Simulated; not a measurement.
## BAs: frozen-core PAW against all-electron methods

```
B As
1.0
     0.00000    2.38850    2.38850
     2.38850    0.00000    2.38850
     2.38850    2.38850    0.00000
B As
1 1
Direct
  0.00000 0.00000 0.00000
  0.75000 0.75000 0.75000
```

Atom numbers follow the list: B1, As2.

The cell is COD entry 9008833, as deposited and not checked against the literature; nothing was relaxed.

All numbers are computed: DFT, PBE, PAW with the program's default frozen-core files, scalar-relativistic; DFT, PBE, all-electron PAW with datasets made for the crystal, scalar-relativistic; DFT, PBE, all-electron LAPW, scalar-relativistic.

For PAW: a Γ-centred 15×15×15 k mesh, Fermi–Dirac smearing of 0.03 eV, cutoff 420 eV, no spin polarisation. The crystal-made all-electron datasets (AE datasets) take a cutoff of 260 eV at this cell. LAPW targets a basis error of 0.25 meV/atom. The runs share mesh, smearing and spin set-up. Plane-wave (PAW) pressures include the program's estimate of the Pulay term.

Stress and pressure are positive in compression.

Levels count from the top of the valence band.

```
                      quantity     PAW  AE datasets    LAPW
                pressure (GPa)    2.77         2.73    2.73
                 band gap (eV)   1.184        1.187   1.187
highest filled level at U (eV)  -3.482       -3.480  -3.480
  lowest empty level at U (eV)   2.049        2.052   2.052
highest filled level at L (eV)  -1.820       -1.818  -1.818
  lowest empty level at L (eV)   2.690        2.696   2.696
highest filled level at Γ (eV)   0.000        0.000   0.000
  lowest empty level at Γ (eV)   3.281        3.284   3.284
```

PAW's pressure differs from the LAPW value by +0.04 GPa.

Cost: 3 timed runs behind this (inputs of 2 atoms) took 15 to 37 s of wall time each, on one thread of Intel Xeon Platinum 8488C (Sapphire Rapids), where recorded. Some hosts were shared with other jobs. The program was a development build.
